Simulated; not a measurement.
Si₃Mo₅: field gradients at two levels of theory

Cell: an entry of the Crystallography Open Database (COD), ions relaxed with PBE at fixed cell.

Space group I4/mcm (No. 140); a = 9.6200, c = 4.9000 Å.

```csv
site,Wyckoff,site symmetry,x,y,z
Si1,4a,422,0.0000,0.0000,0.2500
Si3,8h,m.2m,0.6674,0.1674,0.5000
Mo7,4b,-42m,0.5000,0.0000,0.7500
Mo9,16k,m..,0.0767,0.2240,0.0000
```

One atom of each set is listed; the run and its k-mesh use a cell of 16 atoms with edges of 7.23, 7.23, 7.23 Å.

First run. The numbers come from a DFT calculation (PBE, plane waves and PAW, scalar-relativistic, 420 eV cutoff, Γ-centred 8×8×8 k-points, Fermi–Dirac smearing 0.05 eV).

```
site  V_zz (10²¹ V/m²)     η
 Si1              3.40  0.00
 Si3              4.03  0.34
 Mo7              1.67  0.00
 Mo9              4.63  0.76
```

Second run. The same atoms and settings, except that the functional is PBEsol.

Q: Given the first result, estimate the second.

A: 

```tsv
site	V_zz	η	change of V_zz
Si1	3.35	0.00	-0.05
Si3	4.04	0.35	+0.01
Mo7	1.48	0.00	-0.19
Mo9	4.58	0.80	-0.05
```

The largest change of V_zz is on Mo7, from 1.67 to 1.48. In per cent, |V_zz| changes by -1 to 0 on Si, -1 on Mo (all sites that start above 2).

With no gap above 0.1 eV, as in a metal, the gradients can converge slowly in k. Without spin–orbit coupling (the program notes it for Mo) the gradients can shift by some per cent, and by up to a factor of two, as the program warns.
For the first run: At this cell the principal stresses reach 5 GPa in size with PBE, which can matter for small gradients.

Cost: of two timed runs behind this (inputs of 16 atoms), the shorter took 21 s of wall time and the longer 54 s, on 4 threads of Intel Xeon Platinum 8375C (Ice Lake). Launch command: `dft run input.yaml --threads 4 --pin off --max-ram 8192MiB --backend cpu --events-out ev --progress --plain --runs-dir out`. The hosts were shared, and the program was a development build.
